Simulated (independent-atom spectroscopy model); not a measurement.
Simulated primary fluorescence of a thick homogeneous sample (Sherman equation, xraylib cascade cross sections); no secondary enhancement or detector response. Only a fixed set of main lines is modelled (Kα, Kβ; from Sc Lℓ, Lη, Lα, Lβ1-4,6,15, Lγ1-3; from Gd Mα and Mβ, which are rough), and Siegbahn partners within 80 eV are merged at their weighted mean. Lines under 1 keV or 0.3 % are left out. Conditions: 17.479 keV photons, incidence 45°, take-off 45° from the surface.

Task: Every element of the compound shows at least one peak. Which elements are present, and in what ratio?

```
energy (keV)  relative intensity
       5.177                0.58
       5.843                18.1
       6.438                 2.3
       6.457                13.4
       6.571                 3.5
       6.844                 4.1
       7.484                 1.6
       7.784                0.86
      10.532               100.0
      11.724                17.8
      11.864                0.67
```

Result: EuAs. Assignments: 5.177 Eu Lℓ, 5.843 Eu Lα1,2, 6.438 Eu Lβ4, 6.457 Eu Lβ1, 6.571 Eu Lβ3, 6.844 Eu Lβ2,15, 7.484 Eu Lγ1, 7.784 Eu Lγ2,3, 10.532 As Kα1,2, 11.724 As Kβ1,3, 11.864 As Kβ2. In a thick sample the intensity ratios also depend on absorption in the matrix, so the composition follows only by matching a full calculation.
